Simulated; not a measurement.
This YN structure is the end of a relaxation. The cell was found from a structure generator's guess, not taken from experiment.

Theory: DFT PBE, scalar-relativistic, plane waves, PAW. Cutoff 420 eV, Γ-centred mesh, Gaussian smearing, no spin polarisation.

```cif
data_structure
_symmetry_space_group_name_H-M 'P 1'
_symmetry_Int_Tables_number 1
_cell_length_a 4.5748
_cell_length_b 4.5748
_cell_length_c 4.5748
_cell_angle_alpha 136.232
_cell_angle_beta 98.561
_cell_angle_gamma 97.412
_cell_volume 61.45
loop_
_atom_site_label
_atom_site_type_symbol
_atom_site_fract_x
_atom_site_fract_y
_atom_site_fract_z
_atom_site_occupancy
Y1 Y 0.76708 0.26708 0.50000 1
Y2 Y 0.23292 0.73292 0.50000 1
N1 N 0.23234 0.00000 0.23234 1
N2 N 0.76766 0.00000 0.76766 1
```

Energies over the elements count from the elements' standard structures at the same level (N₂ as a molecule), with no fitted energy shifts.

(1) What space group does it have?

(2) What is its formation energy per atom?

(3) Is it a metal?

Results:

(1) Immm (No. 71). Conventional cell: a = 3.410 Å, b = 5.969 Å, c = 6.038 Å. Y is surrounded by 2 N at 2.27 Å and 4 N at 2.61 Å; around N lie 2 Y at 2.27 Å, 4 Y at 2.61 Å and 1 N at 2.77 Å.

(2) −1.147 eV/atom.

(3) No, the gap on the 12×12×12 mesh is 0.08 eV.

The last run used a 12×12×12 mesh for its 4-atom cell and Gaussian smearing of 0.01 eV. Small gaps are read on the mesh alone, and bands can cross between its points. Symmetry constrained the relaxation, so the result can be a saddle point. Another cell of YN relaxed alike, in Fm-3m (a cell as deposited in COD), lies 0.55 eV/atom lower, so this cell isn't the stable form at this level.

Wall-clock times, where recorded: PBE single point (2 runs, 4 atoms), 7.9 to 31 s each; PBE cell relaxation (3 runs, 2 to 4 atoms), 24 s to 2.4 min each. They ran on one thread of AMD EPYC 7571. Launch command: `dft run input.yaml --threads 1 --pin off --max-ram 2560MiB --backend cpu --events-out ev --progress --plain --runs-dir out`. This isn't a like-for-like benchmark. The hosts were shared with other jobs. The program was a development build.
